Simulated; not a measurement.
**What is wrong with this input? (TiCo₃)**

Someone meant to compute TiCo₃ with PBEsol, plane waves and PAW and wrote this input.

```yaml
crystal:
  lattice:
    - [3.614, 0.0, 0.0]
    - [0.0, 3.614, 0.0]
    - [0.0, 0.0, 3.614]
  atoms:
    - { symbol: Ti, position: [0.0, 0.0, 0.0] }
    - { symbol: Co, position: [0.0, 0.5, 0.5] }
    - { symbol: Co, position: [0.5, 0.0, 0.5] }
    - { symbol: Co, position: [0.5, 0.5, 0.0] }
basis:
  ecutwfc: 420
kpoints:
  mp_grid: { grid: [12, 12, 12] }
hamiltonian:
  xc: pbesol
scf:
  occupations: { method: gaussian, width: 0.1 }
  max_iter: 79
output:
  forces: true
  stress: true
  eigenvalues: true
magnetization:
  spin_polarized: true
  initial_magnetization: 9.0
  spin_locking: { lock_magnetization: hard }
```

Command:

```bash
dft run input.yaml --threads 1 --pin off --max-ram 2560MiB --backend cpu --events-out ev --progress --plain --runs-dir out
```

From the log (HF is the Harris–Foulkes energy, dr2 the density residual in eV):

```text
k-points: 84 of 1728
PAW frozen core: Ti, regenerated for the run's functional, and the local potential with it (the file was generated under x = pbe(κ = 0.804, μ = 0.2195), c = pbe(β = 0.0667))
PAW frozen core: Co, regenerated for the run's functional, and the local potential with it (the file was generated under x = pbe(κ = 0.804, μ = 0.2195), c = pbe(β = 0.0667))
Initial density: superposition of atomic densities
Starting moments: Σ|m| = 9 μB on 4 of 4 sites
SCF iter   1: HF=-17750.545573 eV  Δρ=1.38e-1 (↑5.11e-2 ↓1.38e-1) dr2=6.23e0  dr2_m=2.45e0  M=9.000 μB ∫|m|=9.007 μB
spin=Collinear: Kerker preconditioning applied to the charge; magnetization (m = ρ↑ − ρ↓) channel mixes plain (no charge-response kernel on spin).
SCF iter   2: HF=-17748.266617 eV  Δρ=6.00e-2 (↑4.11e-2 ↓6.00e-2) dr2=7.22e-1  dr2_m=9.47e-1  M=9.000 μB ∫|m|=9.008 μB
SCF iter   3: HF=-17748.676892 eV  Δρ=1.60e-2 (↑1.60e-2 ↓1.27e-2) dr2=6.12e-2  dr2_m=6.60e-2  M=9.000 μB ∫|m|=9.010 μB
SCF iter   4: HF=-17749.206377 eV  Δρ=1.19e-2 (↑6.63e-3 ↓1.19e-2) dr2=7.34e-2  dr2_m=9.20e-3  M=9.000 μB ∫|m|=9.010 μB
   ...
SCF iter  10: HF=-17749.378529 eV  Δρ=6.73e-6 (↑6.73e-6 ↓6.44e-6) dr2=2.37e-8  dr2_m=9.18e-9  M=9.000 μB ∫|m|=9.011 μB
SCF iter  11: HF=-17749.378529 eV  Δρ=6.15e-6 (↑3.07e-6 ↓6.15e-6) dr2=3.48e-8  dr2_m=2.04e-9  M=9.000 μB ∫|m|=9.011 μB
SCF iter  12: F=-17749.378529 eV  HF=-17749.378529 eV  Δρ=2.56e-6 (↑1.23e-6 ↓2.56e-6) dr2=4.59e-9  dr2_m=2.23e-10  M=9.000 μB ∫|m|=9.011 μB
SCF 1 converged in 12 iterations: F = -17749.378529 eV  dr2 = 4.59e-9
SCF converged after 12 iterations
Stability checked in part: among states of this total moment the steps that led to this state did not find it unstable. No probe was made; neither looks for a lower state of another moment (fixed_total_moment; see scf.lower_state_search)
Magnetization: 9.0000 μB (36.0000 up, 27.0000 down)
Absolute magnetization: 9.0108 μB (∫|ρ↑−ρ↓|, with the PAW one-centre terms)
Per-site moments (μB) at R_I (Å): [(1.1432, 1.0541), (2.3754, 1.0541), (2.3754, 1.0541), (2.3754, 1.0541)]
Free energy (F): -17749.378529 eV
E sigma→0 (E₀):  -17749.359527 eV
Entropy (-TS):   -0.038005 eV (-9.501 meV/atom)
Fermi energy:    18.157203 (↑ 19.259176, ↓ 17.055230) eV
--- Forces (eV/Å), atoms counted from 1 ---
  atom   1  Ti    -0.00000000     0.00000000     0.00000000
  atom   2  Co     0.00000000    -0.00000000     0.00000000
  atom   3  Co    -0.00000000    -0.00000000     0.00000000
  atom   4  Co     0.00000000     0.00000000     0.00000000
--- Stress (GPa, compression-positive) ---
       21.829453      -0.000000       0.000000
       -0.000000      21.829453       0.000000
       -0.000000       0.000000      21.829453
  P = ⅓ Tr σ = 21.8295 GPa (218.295 kbar)
```

Question: What is the cause?
A. A total moment locked at a wrong value
B. Two atoms' positions swapped
C. A smearing wider than the gap allows
D. No empty bands beside a smearing
E. A Hubbard U on a species that isn't in the cell

Answer: A. The lock holds the cell at a moment that isn't its own. The cure is the lock released.

Fix (which also takes the iteration limit of the reference run):

```diff
 crystal:
   atoms:
-    - { symbol: Ti, position: [0.0, 0.0, 0.0] }
-    - { symbol: Co, position: [0.0, 0.5, 0.5] }
-    - { symbol: Co, position: [0.5, 0.0, 0.5] }
-    - { symbol: Co, position: [0.5, 0.5, 0.0] }
+    - { symbol: Ti, position: [0.0, 0.0, 0.0], spin: -0.41 }
+    - { symbol: Co, position: [0.0, 0.5, 0.5], spin: 1.22 }
+    - { symbol: Co, position: [0.5, 0.0, 0.5], spin: 1.22 }
+    - { symbol: Co, position: [0.5, 0.5, 0.0], spin: 1.22 }
 scf:
-  max_iter: 79
 magnetization:
-  initial_magnetization: 9.0
-  spin_locking: { lock_magnetization: hard }
```

Result of the mended run: a pressure of -10.27 GPa, no gap, site moments (μB) Ti -0.38, Co +1.10 (×3). The faulty run's energy lay 1.14 eV per atom higher. The faulty run also carried warnings: given moment on shells.

Time of the mended run: 40 s on 1 thread of Intel(R) Xeon(R) Platinum 8259CL CPU @ 2.50GHz (Skylake/Cascade Lake) (shared host), peak memory 0.65 GiB.